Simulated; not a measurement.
**TiPd: relaxation of cell and atoms with PBEsol+D3(BJ)**

TiPd:

```
Pd Ti
1.0
     3.18000    0.00000    0.00000
     0.00000    3.18000    0.00000
     0.00000    0.00000    3.18000
Pd Ti
1 1
Direct
  0.00000 0.00000 0.00000
  0.50000 0.50000 0.50000
```

- Program: an electronic-structure code
- Task: relaxation of cell and atoms
- Functional: PBEsol
- Dispersion: D3(BJ)
- Potentials or basis: built-in PAW
- Cutoff: 420 eV (not typed: the program's choice for these potentials)
- k mesh: 8 × 8 × 8
- Occupations: fermi-dirac, width 0.05 eV
- Spin: no spin polarisation

The relaxed volume is 14.79 Å³/atom, the relaxed cell is a = 3.093 Å, b = 3.093 Å, c = 3.093 Å, α = 90.00°, β = 90.00°, γ = 90.00° and the space group after relaxing (to 0.05 Å) is Pm-3m (No. 221). The energy gained by relaxing is 56.2 meV/atom and the ionic steps are 6. The pressure after relaxing is 0.0 GPa and the band gap on the k mesh is none (metal or under the smearing width).

Step by step:
| step | energy change (eV) | largest force (eV/Å) | volume (Å³) |
| --- | --- | --- | --- |
| 1 | 0.0000 | 0.0000 | 32.16 |
| 2 | -0.0329 | 0.0000 | 27.68 |
| 3 | -0.1115 | 0.0000 | 29.87 |
| 4 | -0.1131 | 0.0000 | 29.61 |
| 5 | -0.1131 | 0.0000 | 29.58 |
| 6 | -0.1125 | 0.0000 | 29.58 |

Final structure:
```
CELL_PARAMETERS angstrom
3.09275 0.00000 0.00000
0.00000 3.09275 0.00000
0.00000 0.00000 3.09275
ATOMIC_POSITIONS crystal
Pd 0.00000 0.00000 0.00000
Ti 0.50000 0.50000 0.50000
```

Levels at points of the mesh, in eV from the Fermi level:
| k point | band 11 | band 12 | band 13 | band 14 | band 15 | band 16 | band 17 | band 18 | band 19 |
| --- | --- | --- | --- | --- | --- | --- | --- | --- | --- |
| (0.00, 0.00, 0.00) | -5.67 | -3.27 | -3.27 | -3.27 | 0.52 | 0.52 | 2.41 | 2.41 | 2.41 |
| (0.00, 0.00, -0.50) | -3.71 | -3.60 | -3.60 | -2.83 | -1.02 | -0.48 | 0.39 | 0.39 | 1.70 |
| (0.00, -0.50, -0.50) | -4.33 | -4.33 | -2.04 | -0.73 | 0.50 | 0.50 | 1.00 | 2.47 | 2.47 |
| (-0.50, -0.50, -0.50) | -4.73 | -1.99 | -1.99 | -1.89 | -1.89 | -1.89 | 2.62 | 2.62 | 7.32 |

It took 4 s on 2 threads of Arm Neoverse V2 (shared host), peak memory 0.31 GiB.

Caveat: the plane-wave basis is chosen anew once the cell has moved, so the energies of steps on either side of that aren't comparable; pairwise dispersion overbinds metals, which lowers pressure and volume; the PAW data sets come from PBE, with cores solved anew for the run's functional, which leaves a small shift of forces and pressure.
